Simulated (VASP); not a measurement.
**MgCN2: equation of state with PBE**

Crystal: MgCN2.

```
Mg N C
1.0
     1.63004    0.94111    4.71568
    -1.63004    0.94111    4.71568
     0.00000   -1.88221    4.71568
Mg N C
1 2 1
Direct
  0.00000 0.00000 0.00000
  0.58660 0.58660 0.58660
  0.41340 0.41340 0.41340
  0.50000 0.50000 0.50000
```

The cell comes from a database or a generator and needn't be the stable form of this composition.

```yaml
Program: VASP 6.6.1
Task: equation of state
Functional: PBE
Potentials_or_basis: VASP PAW PBE potentials, release 64 (Mg, N, C)
Cutoff: 520 eV
k_mesh: 10 × 10 × 10
Occupations: fermi-dirac, width 0.05 eV
Spin: no spin polarisation
```

```
Equilibrium volume                        : 11.09 Å³/atom
Bulk modulus at fixed shape and positions : 167 GPa
Pressure derivative of the bulk modulus   : 3.9
```

Energy against volume, from the lowest point:
```tsv
volume (Å³/atom)	energy (meV/atom)
10.200	43.06
10.417	23.85
10.634	10.63
10.851	2.85
11.068	0.00
11.285	1.63
11.502	7.34
```

All runs of the series together: 13 min on 1 thread of Intel(R) Xeon(R) Platinum 8559C (Emerald Rapids) (shared host).

Caveat: the standard files for N, O and F lose accuracy on very short bonds; the cell was scaled at fixed shape and fractional positions, which overstates the stiffness of a crystal with free parameters, most of all of layers and chains.
